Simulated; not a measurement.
Varying the input for CdO

All trials start from this input:

```yaml
crystal:
  lattice:
    - [0.0, 2.3609927699, 2.3609927699]
    - [2.3609927699, 0.0, 2.3609927699]
    - [2.3609927699, 2.3609927699, 0.0]
  atoms:
    - { symbol: Cd, position: [0.0, 0.0, 0.0] }
    - { symbol: O, position: [0.5, 0.5, 0.5] }
basis:
  ecutwfc: 420
kpoints:
  mp_grid: { grid: [6, 6, 6] }
hamiltonian:
  xc: pbe
scf:
  occupations: { method: gaussian, width: 0.1 }
output:
  forces: true
  stress: true
  eigenvalues: true
```

Command:

```bash
dft run input.yaml --threads 1 --pin off --max-ram 1331MiB --backend cpu --events-out ev --progress --plain --runs-dir out
```

The run converges in 6 SCF iterations on 16 irreducible k-points: pressure 3.95 GPa, no gap.

The inputs are trials, many of them unsound on purpose. Their numbers show the effect of the settings and aren't properties of the material. Each trial's input is given as a difference from the reference's; energies are extrapolated to zero smearing where there is one, and pressure is positive in compression.

**Question.** Trial 1 (atoms moved):

```diff
 crystal:
   atoms:
-    - { symbol: Cd, position: [0.0, 0.0, 0.0] }
-    - { symbol: O, position: [0.5, 0.5, 0.5] }
+    - { symbol: Cd, position: [-0.0302151469, 0.0068059364, -0.014363847], spin: 0.1 }
+    - { symbol: O, position: [0.6566552559, 0.31506255, 0.5859380785] }
 basis:
-  ecutwfc: 420
+  ecutwfc: "10 Ha"
 kpoints:
-  mp_grid: { grid: [6, 6, 6] }
+  mp_grid: { kspacing: 1.2 }
 scf:
-  occupations: { method: gaussian, width: 0.1 }
+  occupations: { method: cold, width: 0.11 }
+  lower_state_search: "off"
 output:
+  populations: true
+magnetization:
+  spin_polarized: true
```

What does the program give?

**Answer.** The run converges in 19 SCF iterations on 8 irreducible k-points: energy 2.35 eV per atom above the reference, pressure 54.70 GPa, largest force 11.946 eV/Å, gap on the sampled k-points 0.34 eV (the reference is a metal, so it comes from the sampling or the changed settings), cell moment 0.00 μB, smearing narrowed by the program to 0.0431 eV. It warns that the cutoff lies under the recommended one, 420 eV for these potentials; that the starting moments were lost; that the state wasn't tested for a lower one.

Timing: of two timed runs behind this (PBE single point; inputs of 2 atoms), the shorter took 2.1 s of wall time and the longer 3.9 s, on one thread (processor not recorded). The program was a development build.
